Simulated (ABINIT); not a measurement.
# TiSe (P6_3/mmc) in ABINIT: notebook

The runs below take TiSe through single point, with LDA, PBEsol.

All numbers are computed with ABINIT 10.8.3 (patched build); they aren't measurements. Logs are shortened: lines on timing, memory, paths and dates and some standing lists are left out, and cuts for length are marked. The log counts tension as positive stress, the text compression.

### 1 The structure

It takes space group P6_3/mmc (No. 194, hexagonal). Conventional cell: a = 3.559 Å, b = 3.559 Å, c = 6.220 Å, α = 90.00°, β = 90.00°, γ = 120.00°. Se (site symmetry -6m2) is surrounded by 6 Ti at 2.58 Å. Ti (site symmetry -3m) is surrounded by 6 Se at 2.58 Å.

### 2 Single point, LDA

File run.abi:

```
# Pseudopotentials
pp_dirpath "./"
pseudos "Se.upf, Ti.upf"

# Structure
acell 6.7255352775 6.7255352776 11.7540964952
rprim
     1.0000000000     0.0000000000     0.0000000000
    -0.5000000000     0.8660254038     0.0000000000
     0.0000000000     0.0000000000     1.0000000000
ntypat 2
znucl 34 22
natom 4
typat 1 1 2 2
xcart
     3.3627676391     1.9414948013     8.8155723714
    -0.0000000003     3.8829896032     2.9385241238
     0.0000000000     0.0000000000     5.8770482476
     0.0000000000     0.0000000000     0.0000000000

# Plane-wave basis
ecut 40.0

# k points
kptopt 1
ngkpt 7 7 4
nshiftk 1
shiftk 0.0 0.0 0.0

# Exchange and correlation
ixc 7

# Bands and occupations
nband 34
occopt 3
tsmear 0.00183747

# SCF cycle
nstep 100
tolvrs 1.0e-10

# Output
iomode 3
prtwf 0
prtden 0
prteig 0
prtebands 0
enunit 2
```

Potentials or basis: PseudoDojo NC SR LDA v0.4.1 standard.

On the command line:

```bash
$ abinit run.abi > log 2>&1
```

run.abo:

```text
.Version 10.8.3 of ABINIT
 Symmetries : space group P6_3/m m c (#194); Bravais hP (primitive hexag.)
================================================================================
 Values of the parameters that define the memory need of the present run
     intxc =       0    ionmov =       0      iscf =       7    lmnmax =       6
     lnmax =       6     mgfft =      72  mpssoang =       3    mqgrid =    3347
     natom =       4  nloc_mem =       1    nspden =       1   nspinor =       1
    nsppol =       1      nsym =      24    n1xccc =    2501    ntypat =       2
    occopt =       3   xclevel =       1
       mpw =        5601          nfft =      115200          nkpt =          24
================================================================================
================================================================================

--------------------------------------------------------------------------------
------------- Echo of variables that govern the present computation ------------
--------------------------------------------------------------------------------
 -outvars: echo values of preprocessed input variables --------
            acell      6.7255352775E+00  6.7255352776E+00  1.1754096495E+01 Bohr
              amu      7.89600000E+01  4.78800000E+01
             ecut      4.00000000E+01 Hartree
           enunit           2
              ixc           7
         kptrlatt        7    0    0      0    7    0      0    0    4
          kptrlen      4.70163860E+01
            natom           4
            nband          34
            ngfft          40      40      72
             nkpt          24
            nstep         100
             nsym          24
           ntypat           2
           occopt           3
           prtden           0
        prtebands           0
           prteig           0
            prtwf           0
            rprim      1.0000000000E+00  0.0000000000E+00  0.0000000000E+00
                      -5.0000000000E-01  8.6602540380E-01  0.0000000000E+00
                       0.0000000000E+00  0.0000000000E+00  1.0000000000E+00
          spgroup         194
           tolvrs      1.00000000E-10
           tsmear      1.83747000E-03 Hartree
            typat      1  1  2  2
           xangst      1.7794999988E+00  1.0273948033E+00  4.6649999968E+00
                       8.8191649328E-12  2.0547896067E+00  1.5549999989E+00
                       2.6458915467E-11 -1.4468870925E-11  3.1099999979E+00
                       2.6458915467E-11 -1.4468870925E-11  0.0000000000E+00
            xcart      3.3627676388E+00  1.9414948015E+00  8.8155723714E+00
                       1.6665806382E-11  3.8829896030E+00  2.9385241238E+00
                       5.0000103820E-11 -2.7342203399E-11  5.8770482476E+00
                       5.0000103820E-11 -2.7342203399E-11  0.0000000000E+00
             xred      6.6666666667E-01  3.3333333333E-01  7.5000000000E-01
                       3.3333333334E-01  6.6666666666E-01  2.5000000000E-01
                       5.0871899286E-12 -4.6943560150E-12  5.0000000000E-01
                       5.0871899286E-12 -4.6943560150E-12  0.0000000000E+00
            znucl       34.00000   22.00000

================================================================================

 chkinp: Checking input parameters for consistency.

================================================================================
== DATASET  1 ==================================================================

--- !DatasetInfo
iteration_state: {dtset: 1, }
dimensions: {natom: 4, nkpt: 24, mband: 34, nsppol: 1, nspinor: 1, nspden: 1, mpw: 5601, }
cutoff_energies: {ecut:  40.0, pawecutdg:  -1.0, }
electrons: {nelect:   5.60000000E+01, charge:   0.00000000E+00, occopt:   3.00000000E+00, tsmear:   1.83747000E-03, }
meta: {optdriver: 0, ionmov: 0, optcell: 0, iscf: 7, paral_kgb: 0, }
...

 Exchange-correlation functional for the present dataset will be:
  LDA: Perdew-Wang 92 LSD fit to Ceperley-Alder data - ixc=7
  J.P.Perdew and Y.Wang, PRB 45, 13244 (1992)

 Real(R)+Recip(G) space primitive vectors, cartesian coordinates (Bohr,Bohr^-1):
 R(1)=  6.7255353  0.0000000  0.0000000  G(1)=  0.1486871  0.0858445  0.0000000
 R(2)= -3.3627676  5.8244844  0.0000000  G(2)=  0.0000000  0.1716890  0.0000000
 R(3)=  0.0000000  0.0000000 11.7540965  G(3)=  0.0000000  0.0000000  0.0850767
 Unit cell volume ucvol=  4.6044058E+02 bohr^3
 Angles (23,13,12)=  9.00000000E+01  9.00000000E+01  1.20000000E+02 degrees

 getcut: wavevector=  0.0000  0.0000  0.0000  ngfft=  40  40  72
[... 81 lines left out ...]
- [  5.0872E-12,  -4.6944E-12,   0.0000E+00, Ti]
cartesian_forces: # hartree/bohr
- [  1.60144590E-28,  -9.24595221E-29,  -0.00000000E+00, ]
- [ -1.60144590E-28,   9.24595221E-29,  -0.00000000E+00, ]
- [  0.00000000E+00,   0.00000000E+00,  -0.00000000E+00, ]
- [  0.00000000E+00,   0.00000000E+00,  -0.00000000E+00, ]
force_length_stats: {min:   0.00000000E+00, max:   1.84919044E-28, mean:   9.24595221E-29, }
...

 Integrated electronic density in atomic spheres:
 ------------------------------------------------
 Atom  Sphere_radius  Integrated_density
    1        2.00000         13.33988148
    2        2.00000         13.33988148
    3        2.00000          9.59269588
    4        2.00000          9.59269588
================================================================================

 ----iterations are completed or convergence reached----

 Mean square residual over all n,k,spin=   24.089E-07; max=  72.728E-05
 reduced coordinates (array xred) for    4 atoms
       0.666666666672      0.333333333329      0.750000000000
       0.333333333338      0.666666666662      0.250000000000
       0.000000000005     -0.000000000005      0.500000000000
       0.000000000005     -0.000000000005      0.000000000000
 rms dE/dt=  1.0771E-27; max dE/dt=  2.1541E-27; dE/dt below (all hartree)
    1       0.000000000000      0.000000000000      0.000000000000
    2       0.000000000000     -0.000000000000      0.000000000000
    3       0.000000000000     -0.000000000000      0.000000000000
    4       0.000000000000     -0.000000000000      0.000000000000

 cartesian coordinates (angstrom) at end:
    1      1.77949999879900     1.02739480333862     4.66499999684621
    2      0.00000000000882     2.05478960669172     1.55499999894874
    3      0.00000000002646    -0.00000000001447     3.10999999789747
    4      0.00000000002646    -0.00000000001447     0.00000000000000

 cartesian forces (hartree/bohr) at end:
    1      0.00000000000000    -0.00000000000000    -0.00000000000000
    2     -0.00000000000000     0.00000000000000    -0.00000000000000
    3      0.00000000000000     0.00000000000000    -0.00000000000000
    4      0.00000000000000     0.00000000000000    -0.00000000000000
 frms,max,avg= 7.5492884E-29 1.6014459E-28   0.000E+00  0.000E+00  0.000E+00 h/b

 cartesian forces (eV/Angstrom) at end:
    1      0.00000000000000    -0.00000000000000    -0.00000000000000
    2     -0.00000000000000     0.00000000000000    -0.00000000000000
    3      0.00000000000000     0.00000000000000    -0.00000000000000
    4      0.00000000000000     0.00000000000000    -0.00000000000000
 frms,max,avg= 3.8820002E-27 8.2349659E-27   0.000E+00  0.000E+00  0.000E+00 e/A
 length scales=  6.725535277500  6.725535277600 11.754096495200 bohr
              =  3.558999997563  3.558999997616  6.219999995795 angstroms
 Fermi (or HOMO) energy (hartree) =   0.35621   Average Vxc (hartree)=  -0.44877
 Eigenvalues (hartree) for nkpt=  24  k points:
 kpt#   1, nband= 34, wtk=  0.00510, kpt=  0.0000  0.0000  0.0000 (reduced coord)
  -1.73095   -1.73016   -1.44644   -1.44644   -1.44643   -1.44643   -1.44601   -1.44599
  -1.44571   -1.44571   -1.44570   -1.44570   -0.87490   -0.87135   -0.87135   -0.87043
  -0.87043   -0.86602   -0.22615   -0.17513    0.07756    0.20195    0.20195    0.27201
   0.28704    0.29583    0.29583    0.33963    0.33963    0.34024    0.34024    0.39910
   0.39910    0.44211
      occupation numbers for kpt#   1
   2.00000    2.00000    2.00000    2.00000    2.00000    2.00000    2.00000    2.00000
   2.00000    2.00000    2.00000    2.00000    2.00000    2.00000    2.00000    2.00000
   2.00000    2.00000    2.00000    2.00000    2.00000    2.00000    2.00000    2.00000
   2.00000    2.00000    2.00000    1.99976    1.99976    1.99966    1.99966    0.00000
   0.00000    0.00000
 prteigrs : prtvol=0 or 1, do not print more k-points.

 Fermi (or HOMO) energy (eV) =   9.69308   Average Vxc (eV)= -12.21172
 Eigenvalues (   eV  ) for nkpt=  24  k points:
 kpt#   1, nband= 34, wtk=  0.00510, kpt=  0.0000  0.0000  0.0000 (reduced coord)
 -47.10159  -47.07996  -39.35962  -39.35962  -39.35929  -39.35929  -39.34782  -39.34741
 -39.33982  -39.33982  -39.33958  -39.33958  -23.80725  -23.71071  -23.71071  -23.68559
 -23.68559  -23.56563   -6.15381   -4.76553    2.11063    5.49535    5.49535    7.40172
   7.81082    8.04995    8.04995    9.24188    9.24188    9.25837    9.25837   10.85999
  10.85999   12.03036
 prteigrs : prtvol=0 or 1, do not print more k-points.

--- !EnergyTerms
iteration_state     : {dtset: 1, }
comment             : Components of total free energy in Hartree
kinetic             :  2.04384412293471E+02
hartree             :  8.55081482845815E+01
xc                  : -6.52147914164102E+01
Ewald energy        : -2.30980890561096E+02
psp_core            :  1.05132330997575E+01
local_psp           : -2.63952060763942E+02
non_local_psp       : -1.01486347640017E+02
internal            : -3.61228296703655E+02
'-kT*entropy'       : -1.01372530559642E-03
total_energy        : -3.61229310428961E+02
total_energy_eV     : -9.82955028945182E+03
band_energy         : -4.35999072615980E+01
...

 Cartesian components of stress tensor (hartree/bohr^3)
  sigma(1 1)=  2.41215921E-04  sigma(3 2)=  0.00000000E+00
  sigma(2 2)=  2.41215919E-04  sigma(3 1)=  0.00000000E+00
  sigma(3 3)= -4.41624467E-05  sigma(2 1)=  1.98076952E-13

-Cartesian components of stress tensor (GPa)         [Pressure= -4.2981E+00 GPa]
- sigma(1 1)=  7.09681740E+00  sigma(3 2)=  0.00000000E+00
- sigma(2 2)=  7.09681736E+00  sigma(3 1)=  0.00000000E+00
- sigma(3 3)= -1.29930404E+00  sigma(2 1)=  5.82762513E-09

== END DATASET(S) ==============================================================
================================================================================

 -outvars: echo values of variables after computation  --------
            acell      6.7255352775E+00  6.7255352776E+00  1.1754096495E+01 Bohr
           etotal     -3.6122931043E+02
            fcart      1.6014458996E-28 -9.2459522117E-29 -0.0000000000E+00
                      -1.6014458996E-28  9.2459522117E-29 -0.0000000000E+00
                       0.0000000000E+00  0.0000000000E+00 -0.0000000000E+00
                       0.0000000000E+00  0.0000000000E+00 -0.0000000000E+00
            rprim      1.0000000000E+00  0.0000000000E+00  0.0000000000E+00
                      -5.0000000000E-01  8.6602540380E-01  0.0000000000E+00
                       0.0000000000E+00  0.0000000000E+00  1.0000000000E+00
           strten      2.4121592066E-04  2.4121591914E-04 -4.4162446721E-05
                       0.0000000000E+00  0.0000000000E+00  1.9807695223E-13
           xangst      1.7794999988E+00  1.0273948033E+00  4.6649999968E+00
                       8.8191649328E-12  2.0547896067E+00  1.5549999989E+00
                       2.6458915467E-11 -1.4468870925E-11  3.1099999979E+00
                       2.6458915467E-11 -1.4468870925E-11  0.0000000000E+00
             xred      6.6666666667E-01  3.3333333333E-01  7.5000000000E-01
                       3.3333333334E-01  6.6666666666E-01  2.5000000000E-01
                       5.0871899286E-12 -4.6943560150E-12  5.0000000000E-01
                       5.0871899286E-12 -4.6943560150E-12  0.0000000000E+00
 Calculation completed.
```

Wall time 7.2 min (1 thread of Arm Neoverse V1, shared host); peak memory 0.14 GiB.

What came out:

| Item | Value |
| --- | --- |
| Free energy | -9829.5503 eV |
| Pressure | -4.3 GPa |
| Band gap on the k mesh | none (metal or under the smearing width) |
| Valence electrons inside the program's atomic spheres | Se 13.34; Ti 9.59 |

Stress tensor (GPa, compression positive):
```
-7.10  0.00  0.00
 0.00 -7.10  0.00
 0.00  0.00  1.30
```

### 3 Single point, PBEsol

File run.abi:

```
# Pseudopotentials
pp_dirpath "./"
pseudos "Se.GGA_PBE-dft.xml, Ti.GGA_PBE-dft.xml"

# Structure
acell 3*1.0
rprim
     6.7255352775     0.0000000000     0.0000000000
    -3.3627676388     5.8244844045     0.0000000000
     0.0000000000     0.0000000000    11.7540964952
ntypat 2
znucl 34 22
natom 4
typat 1 1 2 2
xcart
     3.3627676391     1.9414948013     8.8155723714
    -0.0000000003     3.8829896032     2.9385241238
     0.0000000000     0.0000000000     5.8770482476
     0.0000000000     0.0000000000     0.0000000000

# Plane-wave basis
ecut 15.4
pawecutdg 30.8
pawxcdev 0
pawovlp 30

# k points
kptopt 1
ngkpt 7 7 4
nshiftk 1
shiftk 0.0 0.0 0.0

# Exchange and correlation
ixc -116133

# Bands and occupations
nband 34
occopt 3
tsmear 0.00183747

# SCF cycle
nstep 100
tolvrs 1.0e-9

# Output
iomode 3
prtwf 0
prtden 0
prteig 0
prtebands 0
```

Potentials or basis: unnamed-code PAW PBE default generated set, frozen core.

On the command line:

```bash
$ mpirun --bind-to none -np 4 abinit run.abi > log 2>&1
```

It took 46 s on 4 MPI ranks of Arm Neoverse V1, shared host; peak memory 0.76 GiB.

The run converged. Its results:

```yaml
Free_energy: -10486.1136 eV
Pressure: -0.7 GPa
Band_gap_on_the_k_mesh: none (metal or under the smearing width)
```

Stress tensor (GPa, compression positive):
```
-3.77  0.00  0.00
 0.00 -3.77  0.00
 0.00  0.00  5.49
```

Levels at points of the mesh, in eV from the Fermi level:
| k point | band 26 | band 27 | band 28 | band 29 | band 30 | band 31 |
| --- | --- | --- | --- | --- | --- | --- |
| (0.00, 0.00, 0.00) | -1.66 | -1.66 | -0.45 | -0.45 | -0.42 | -0.42 |
| (0.00, 0.00, 0.50) | -3.40 | 0.10 | 0.10 | 0.10 | 0.10 | 0.12 |

Caveat: the PAW data sets were made with another functional, which shifts forces and pressure a little; the atomic spheres overlap.
